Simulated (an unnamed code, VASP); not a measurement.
# Two plane-wave programs on CdSe

```
Cd Se
1.0
     0.00000    3.04088    3.04088
     3.04088    0.00000    3.04088
     3.04088    3.04088    0.00000
Cd Se
1 1
Direct
  0.00000 0.00000 0.00000
  0.75000 0.75000 0.75000
```

Measurements of this composition are mostly on another form, of space group No. 186.

Alike in both runs: functional PBEsol; k mesh 10 × 10 × 10; occupations gaussian, width 0.02 eV; no spin polarisation.

The unnamed code relaxed the structure, and its values are those at the end. VASP's run is a single point on that final structure, the one shown.

|  | VASP | unnamed code |
| --- | --- | --- |
| version | VASP 6.6.1 | unnamed code |
| potentials or method | VASP PAW PBE potentials, release 64 (Cd, Se) | scalar-relativistic, plane waves, PAW |
| plane-wave cutoff (eV) | 520 | 420 |
| valence electrons in the cell | 18 | 36 |

```tsv
	VASP	unnamed code	unnamed code less VASP
gap on the k mesh at the Fermi level (eV)	0.48	0.48	-0.002
pressure (GPa)	0.3	0.0	-0.34
```

With one functional, cell and mesh, what is left measures potentials, basis and numerics. The two sets of potentials don't hold the same shells in valence.

Caveats: the PAW data sets were made with another functional, which shifts forces and pressure a little (VASP). PBEsol gaps usually lie below the measured ones, often by a third to a half.

How long it took:

- unnamed code: 27 s of wall time on 1 thread of an Arm Neoverse V2, started by `dft run input.yaml --threads 1 --pin off --max-ram 2560MiB --backend cpu --events-out ev --progress --plain --runs-dir out`.

Each run was timed once on a shared host, so it is rough. The unnamed code's time covers its whole relaxation, of 5 steps. The unnamed code was a development build. These times show the scale of the cost.
